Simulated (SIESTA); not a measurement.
CaS (Oldhamite) under changes of volume

One of the cells (23.439 Å³/atom); the others are scaled copies at fixed shape and fractional positions:

```
Ca S
1.0
     0.00000    2.86183    2.86183
     2.86183    0.00000    2.86183
     2.86183    2.86183    0.00000
Ca S
1 1
Direct
  0.00000 0.00000 0.00000
  0.50000 0.50000 0.50000
```

- Program: SIESTA 5.4.2
- Functional: PBEsol
- Potentials or basis: PseudoDojo 0.4 standard (PBEsol files)
- Basis: DZP (energy shift 0.003 Ry; two zetas on semicore shells; d shell added on Ca)
- Grid cutoff: 800 Ry
- Energy shift: 0.003 Ry
- k mesh: 8 × 8 × 8
- Occupations: fermi-dirac, width 0.05 eV
- Spin: no spin polarisation

```tsv
volume (Å³/atom)	energy over the lowest point (meV/atom)	pressure (GPa)	gap on the mesh (eV)
21.600	5.02	2.3	2.07
22.060	0.55	0.9	2.14
22.519	0.00	-0.4	2.20
23.439	8.92	-2.6	2.31
23.898	17.71	-3.5	2.36
24.358	?	?	?
```

Problem. What does the run at 24.358 Å³/atom give?

Solution. Energy over the lowest point 29.02 meV/atom; pressure -4.4 GPa; gap on the mesh 2.41 eV.

Worked out: A Birch-Murnaghan fit of order 3 (a polynomial in V^(-2/3)) to the other rows has its minimum at 22.36 Å³/atom with B0 = V·E''(V) = 61 GPa and B' = 4.5. It gives 29.00 meV/atom at 24.358 Å³/atom, against the run's 29.02, and -dE/dV = -4.3 GPa, against -4.4. A straight line through the other rows of the gap, of slope 2.85 eV per unit of ln V, extrapolates to 2.42 eV, against the run's 2.41.

Energies are extrapolated to zero smearing.

Caveats: the basis of atomic orbitals isn't converged, which shifts pressures, moduli and gaps.

A mesh can miss the band edges.

Time and hardware: 6 timed runs behind this (PBEsol single point; inputs of 2 atoms) needed 33 to 42 s of wall time each (median 36 s), on one thread of Arm Neoverse V2. Launch command of the longest: `siesta < CaS.fdf > CaS.out 2>&1`. The hosts were shared with other jobs.
